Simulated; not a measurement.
The system is Cu3SbS4.

```
CELL_PARAMETERS angstrom
-2.64164 2.64164 5.38165
2.64164 -2.64164 5.38165
2.64164 2.64164 -5.38165
ATOMIC_POSITIONS crystal
Sb 0.00000 0.00000 0.00000
Cu 0.50000 0.50000 0.00000
Cu 0.75000 0.25000 0.50000
Cu 0.25000 0.75000 0.50000
S 0.87469 0.38315 0.00000
S 0.12531 0.12531 0.50846
S 0.38315 0.87469 0.00000
S 0.61685 0.61685 0.49154
```

The cell isn't the ideal one: strained by -2 %.

- Program: an electronic-structure code
- Task: relaxation of the atoms
- Functional: PBE
- Potentials or basis: built-in PAW
- Cutoff: 420 eV (not typed: the program's choice for these potentials)
- k mesh: 5 × 5 × 5
- Occupations: fermi-dirac, width 0.05 eV
- Spin: no spin polarisation

At the start: volume 18.78 Å³/atom.

Task: Where does the relaxation end?

Result: Over 5 steps the energy falls by 21.6 meV/atom; space group I-42m (No. 121, to 0.05 Å).

Step by step:
```
step  energy change (eV)  largest force (eV/Å)
   1              0.0000                0.9909
   2             -0.1404                0.3636
   3             -0.1705                0.0965
   4             -0.1729                0.0231
   5             -0.1730                0.0029
```

Final structure:
```cif
data_structure
_symmetry_space_group_name_H-M 'P 1'
_symmetry_Int_Tables_number 1
_cell_length_a 6.5512
_cell_length_b 6.5512
_cell_length_c 6.5512
_cell_angle_alpha 132.440
_cell_angle_beta 132.440
_cell_angle_gamma 69.535
_cell_volume 150.22
loop_
_atom_site_label
_atom_site_type_symbol
_atom_site_fract_x
_atom_site_fract_y
_atom_site_fract_z
_atom_site_occupancy
Sb1 Sb 0.00000 0.00000 0.00000 1
Cu1 Cu 0.50000 0.50000 0.00000 1
Cu2 Cu 0.75000 0.25000 0.50000 1
Cu3 Cu 0.25000 0.75000 0.50000 1
S1 S 0.86685 0.39929 0.00000 1
S2 S 0.13315 0.13315 0.53243 1
S3 S 0.39929 0.86685 0.00000 1
S4 S 0.60071 0.60071 0.46757 1
```

Caveat: the run has no spin polarisation; the thresholds are loose for stress.

Run time: the PBE relaxation behind this (8 atoms in its input) took 32 s of wall time on 4 threads of Arm Neoverse V1, with a peak memory of 0.59 GiB. Launch command: `dft run input.yaml --threads 4 --pin off --max-ram 11264MiB --backend cpu --events-out ev --progress --plain --runs-dir out`. The host was shared, and the program was a development build.
